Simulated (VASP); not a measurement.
Set up this calculation in VASP 6.6.1, as the native input.

* Task: single point
* Functional: HSE06
* Potentials or basis: VASP PAW PBE potentials, release 64 (Ta_pv, S)
* Cutoff: 450 eV
* k mesh: 4 × 4 × 1
* Occupations: gaussian, width 0.05 eV
* Spin: collinear spin, ferromagnetic start
* Starting moments: [0.5, 0.5, 0.0, 0.0, 0.0, 0.0] μB
* Grid for exact exchange (PRECFOCK): Fast
* Screening parameter: 0.2 1/A
* Further INCAR settings: ALGO = Normal; EDIFF = 1e-07; NBANDS = 36

TaS2:

```
Ta S
1.0
     3.31400    0.00000    0.00000
    -1.65700    2.87001    0.00000
     0.00000    0.00000   12.09700
Ta S
2 4
Cartesian
  0.0000 0.0000 3.0242
  0.0000 0.0000 9.0727
  0.0000 1.9133 1.4662
  1.6570 0.9567 7.5147
  0.0000 1.9133 4.5823
  1.6570 0.9567 10.6308
```

These files were run (other wordings do the same):

POSCAR

```
TaS2
1.0
    3.3140005200      0.0000000000      0.0000000000
   -1.6570002600      2.8700086400      0.0000000000
    0.0000000000      0.0000000000     12.0969990500
Ta S
2 4
Direct
    0.0000000000      0.0000000000      0.2500000000
    0.0000000000      0.0000000000      0.7500000000
    0.3333333333      0.6666666667      0.1212000000
    0.6666666667      0.3333333333      0.6212000000
    0.3333333333      0.6666666667      0.3788000000
    0.6666666667      0.3333333333      0.8788000000
```

INCAR.step1

```
SYSTEM = TaS2
ALGO = Normal ; EDIFF = 1E-5
ENCUT = 450 ; GGA = PE
ISIF = 2 ; ISMEAR = 0
ISPIN = 2 ; LASPH = .TRUE.
LMAXMIX = 4 ; LORBIT = 11
LREAL = .FALSE. ; LWAVE = .TRUE.
MAGMOM = 0.5 0.5 0 0 0 0 ; NBANDS = 36
NELM = 80 ; PREC = Accurate
SIGMA = 0.05
```

INCAR.step2

```
SYSTEM = TaS2
ALGO = Normal ; EDIFF = 1E-7
ENCUT = 450 ; GGA = PE
HFSCREEN = 0.2 ; ISIF = 2
ISMEAR = 0 ; ISPIN = 2
ISTART = 1 ; LASPH = .TRUE.
LCHARG = .TRUE. ; LELF = .TRUE.
LHFCALC = .TRUE. ; LMAXMIX = 4
LORBIT = 11 ; LREAL = .FALSE.
LVHAR = .TRUE. ; LWAVE = .FALSE.
MAGMOM = 0.5 0.5 0 0 0 0 ; NBANDS = 36
NELM = 80 ; PREC = Accurate
PRECFOCK = Fast ; SIGMA = 0.05
```

KPOINTS

```
k-points
0
G
  4 4 1
  0 0 0
```

Potentials or basis: VASP PAW PBE potentials, release 64 (Ta_pv, S).

Launch:

```bash
$ cat potpaw_PBE.64/Ta_pv/POTCAR potpaw_PBE.64/S/POTCAR > POTCAR
$ cp INCAR.step1 INCAR
$ mpirun -np 1 vasp_std > vasp.out
$ cp INCAR.step2 INCAR
$ mpirun -np 1 vasp_std > vasp.out
```

Results of the run:

```
Pressure                                              : 1.1 GPa
Largest force                                         : 0.314 eV/Å
Band gap on the k mesh                                : none (metal or under the smearing width)
Net moment                                            : 1.75 μB per cell
Site moments                                          : Ta +0.54; S +0.00 μB
Valence electrons inside the program's atomic spheres : Ta 8.78; S 3.76
```

Caveat: the k mesh is coarse (spacing up to 0.55 Å⁻¹), so the values aren't converged, least of all with exact exchange; the PAW data sets were made with another functional, which shifts forces and pressure a little; this functional lacks dispersion, which binds the layers, so the pressure and a relaxed spacing across them are unreliable.

It took 15 min on 1 thread of Intel(R) Xeon(R) Platinum 8259CL CPU @ 2.50GHz (Skylake/Cascade Lake), on a shared host, peak memory 0.36 GiB.
